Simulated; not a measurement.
Input of a run:

File input.yaml:

```yaml
crystal:
  lattice:
    - [4.3006826923, 0.0, 0.0]
    - [-2.1503413462, 3.7245004652, 0.0]
    - [0.0, 0.0, 7.5753830877]
  atoms:
    - { symbol: Hf, position: [0.0, 0.0, 0.0] }
    - { symbol: Te, position: [0.6666666667, 0.3333333333, 0.75269935] }
    - { symbol: Te, position: [0.3333333333, 0.6666666667, 0.24730065] }
hamiltonian:
  xc: lda
  pseudopotentials: { kind: paw }
kpoints:
  mp_grid: { grid: [8, 8, 4] }
scf:
  occupations: { method: gaussian, width: 0.025 }
  initial_density: { chi_scale: 0.1 }
output:
  forces: true
  stress: true
  eigenvalues: true
  write_density: true
  write_potential: true
  elf: true
  volumetric_format: npy
```

Potentials or basis: built-in PAW.

The run is started by

```sh
$ dft run input.yaml --threads 2 --pin off --max-ram 5120MiB --backend cpu --events-out ev --progress --plain --runs-dir out
```

(1) Estimate the pressure.

(2) Estimate the largest force.

(3) Estimate the band gap on the k mesh.

## Answers

(1) -10.6 GPa.

(2) 1.862 eV/Å.

(3) 0.06 eV, indirect (least direct gap 0.70 eV).

Caveat: spin-orbit coupling is left out, which moves the levels of the heavy elements; the PAW data sets come from PBE, with cores solved anew for the run's functional, which leaves a small shift of forces and pressure.

Timing: the run behind this (3 atoms in its input) took 7.6 s (wall time) on 2 threads of Arm Neoverse V1, with a peak memory of 0.43 GiB. The host was shared, so the time is rough. The program was a development build.
